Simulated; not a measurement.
Stiffness of AgI from strained cells

```xyz
2
Lattice="0.0000 3.2365 3.2365 3.2365 0.0000 3.2365 3.2365 3.2365 0.0000" Properties=species:S:1:pos:R:3 pbc="T T T"
Ag    0.0000    0.0000    0.0000
I     4.8548    4.8548    4.8548
```

Atoms are numbered in the order listed.

Conventional cell: a = 6.473 Å, b = 6.473 Å, c = 6.473 Å, α = 90.00°, β = 90.00°, γ = 90.00°. Around Ag (atom 1) lie 4 I at 2.80 Å. I (atom 2) has 4 Ag at 2.80 Å as nearest neighbours.

The cell is COD entry 9008829, as deposited and not checked against the literature; nothing was relaxed. It differs from other determinations.

Spin–orbit coupling is left out, though it moves levels of the heavy atoms by tenths of an eV or more.

Method: DFT, PBE, all-electron LAPW, scalar-relativistic.

Settings: a Γ-centred 7×7×7 k mesh, Fermi–Dirac smearing of 0.03 eV, basis error target 1 meV/atom, no spin polarisation.

The unstrained cell is at 2.25 GPa. Large strains and very small stresses are left out. Each strain is applied once, with fractional coordinates held (clamped ions), and σ below is the change of stress, positive in tension. One finite strain gives stress–strain coefficients at this pressure with an error of the order of the strain times third-order constants, a few per cent for each per cent of strain.

Q: With x and y strained by -2 %, z held, the run gives σxx = -1.68 GPa, σzz = -1.63 GPa and εxx = εyy = -0.0200. Which stiffness follows?

A: C12 = σzz/(2εxx) = 41 GPa and C11 + C12 = σxx/εxx = 84 GPa.

Q: What do those two numbers (x and y strained by -2 %, z held) give for C11, and is the cell stable to tetragonal shear?

A: C11 = 84 − 41 = 43 GPa and C11 − C12 = 2 GPa: too near zero for one strain to settle the sign.

Timing: of two timed runs behind this (inputs of 2 atoms), the shorter needed 18 s of wall time and the longer 19 s, on one thread (processor not recorded). The program was a development build.
